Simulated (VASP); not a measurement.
**ScCuO2 under changes of volume**

One of the cells (13.007 Å³/atom); the others are scaled copies at fixed shape and fractional positions:

```
Cu Sc O
1.0
     1.61840    0.93438    5.73406
    -1.61840    0.93438    5.73406
     0.00000   -1.86876    5.73406
Cu Sc O
1 1 2
Direct
  0.00000 0.00000 0.00000
  0.50000 0.50000 0.50000
  0.89480 0.89480 0.89480
  0.10520 0.10520 0.10520
```

| Quantity | Value |
| --- | --- |
| Program | VASP 6.6.1 |
| Functional | PBE |
| Potentials or basis | VASP PAW PBE potentials, release 64 (Cu, Sc_sv, O) |
| Cutoff | 520 eV |
| k mesh | 10 × 10 × 10 |
| Occupations | fermi-dirac, width 0.05 eV |
| Spin | no spin polarisation |

```csv
volume (Å³/atom),energy over the lowest point (meV/atom),pressure (GPa),largest force (eV/Å)
11.986,48.82,15.1,1.018
12.241,27.82,11.0,0.986
12.497,13.09,7.2,0.957
13.007,0.00,0.8,0.908
13.262,?,?,?
13.517,5.27,-4.3,0.868
```

**Question.** What does the run at 13.262 Å³/atom give?

**Answer.** Energy over the lowest point 0.57 meV/atom; pressure -1.9 GPa; largest force 0.887 eV/Å.

Worked out: A Birch-Murnaghan fit of order 3 (a polynomial in V^(-2/3)) to the other rows has its minimum at 13.10 Å³/atom with B0 = V·E''(V) = 142 GPa and B' = 4.3 at fixed shape and positions, which overstates the stiffness. It gives 0.58 meV/atom at 13.262 Å³/atom, against the run's 0.57, and -dE/dV = -1.7 GPa, against -1.9.

Energies are extrapolated to zero smearing.

Caveats: forces of over 1 eV/Å show positions far from the minimum, so gaps and moduli don't describe the material at rest (some runs).

Run times: 6 timed runs behind this (PBE equation of state; inputs of 4 atoms) took 5.2 to 9 min of wall time each (median 7.1 min), on one MPI rank of Intel Xeon Platinum 8559C (Emerald Rapids). Launch command: `mpirun -np 1 vasp_std > vasp.out`. The hosts were shared with other jobs.
